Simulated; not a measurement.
# SnSb: elastic constants

Aim: the elastic tensor from the stress of slightly strained cells, and the moduli that follow. Runs: cell and atoms relaxed (PAW); reference run (PAW and LAPW).

Program: an electronic-structure code. Level of theory: DFT LDA, frozen-core PAW and all-electron LAPW, scalar-relativistic unless said. These are calculated values, not measurements.

### 1 The system as given

The structure is cubic, space group Fm-3m (No. 225). Conventional cell: a = 6.130 Å, b = 6.130 Å, c = 6.130 Å, α = 90.00°, β = 90.00°, γ = 90.00°. Sn (site symmetry m-3m) has 6 Sb at 3.06 Å in its first shell of neighbours. Sb (site symmetry m-3m) is surrounded by 6 Sn at 3.06 Å.

Coordinates:

```
CELL_PARAMETERS angstrom
0.00000 3.06500 3.06500
3.06500 0.00000 3.06500
3.06500 3.06500 0.00000
ATOMIC_POSITIONS crystal
Sn 0.00000 0.00000 0.00000
Sb 0.50000 0.50000 0.50000
```

Cartesian axes are those of the input's lattice vectors. The structure goes back to a database entry.

### 2 Cell and atoms relaxed, PAW

input.yaml

```yaml
crystal:
  lattice:
    - [0.0, 3.065, 3.065]
    - [3.065, 0.0, 3.065]
    - [3.065, 3.065, 0.0]
  atoms:
    - { symbol: Sn, position: [0.0, 0.0, 0.0] }
    - { symbol: Sb, position: [0.5, 0.5, 0.5] }
kpoints:
  mp_grid: { grid: [12, 12, 12] }
scf:
  occupations: { method: fermi_dirac, width: 0.05 }
hamiltonian:
  xc: lda
  pseudopotentials: { kind: paw }
relax:
  f_tol: 0.002
  max_steps: 80
  cell: {}
output:
  forces: true
  stress: true
```

Started as:

```
dft run input.yaml --threads 1 --pin off --max-ram 2560MiB --backend cpu --events-out ev --progress --plain --runs-dir out
```

### 3 Reference run, PAW

input.yaml

```yaml
crystal:
  lattice:
    - [0.0, 3.01951725764, 3.01951725764]
    - [3.01951725764, 0.0, 3.01951725764]
    - [3.01951725764, 3.01951725764, 0.0]
  atoms:
    - { symbol: Sn, position: [0.0, 0.0, 0.0] }
    - { symbol: Sb, position: [0.5, 0.5, 0.5] }
kpoints:
  mp_grid: { grid: [12, 12, 12] }
scf:
  occupations: { method: fermi_dirac, width: 0.05 }
hamiltonian:
  xc: lda
  pseudopotentials: { kind: paw }
elastic:
  mode: relaxed_ion
  stencil: two_point
  amplitude: 0.005
```

### 4 Reference run, LAPW

Edit input.yaml of step 3 so:

```diff
@@ -14,3 +14,3 @@
   xc: lda
-  pseudopotentials: { kind: paw }
+  pseudopotentials: { kind: all_electron, lapw: { basis_error: 0.001 } }
 elastic:
```

(Steps that only read results are left out.)

**Question.** What will these runs give? Wanted: C11; C12; C44; bulk, shear and Young's modulus; Debye temperature from sound speeds; universal anisotropy index.

The runs gave:

```
                           quantity           value
                          C11 (PAW)         140 GPa
                          C12 (PAW)          25 GPa
                          C44 (PAW)          11 GPa
    bulk, shear and Young's modulus  63, 23, 61 GPa
Debye temperature from sound speeds           181 K
         universal anisotropy index            4.26
```

What this shows: All eigenvalues are positive, so the crystal is mechanically stable; by PAW K = 63 and G = 23 GPa, K/G = 2.78, on the ductile side of Pugh's rough line at 1.75, which was drawn for metals. Young's modulus runs from 31 to 133 GPa with direction. Cautions: frozen-core PAW files fitted under PBE, their cores solved anew for the functional of the run; responses of metals move with mesh and smearing.

Wall time of the runs with 2 atoms in the input: LDA relaxation, 14 s; LDA elastic-constant run (2 runs), 44 s to 3.6 min each. They ran on one thread of Arm Neoverse V2. Each time covers all that its run computed. The hosts were shared, so the times are rough. The program was a development build.
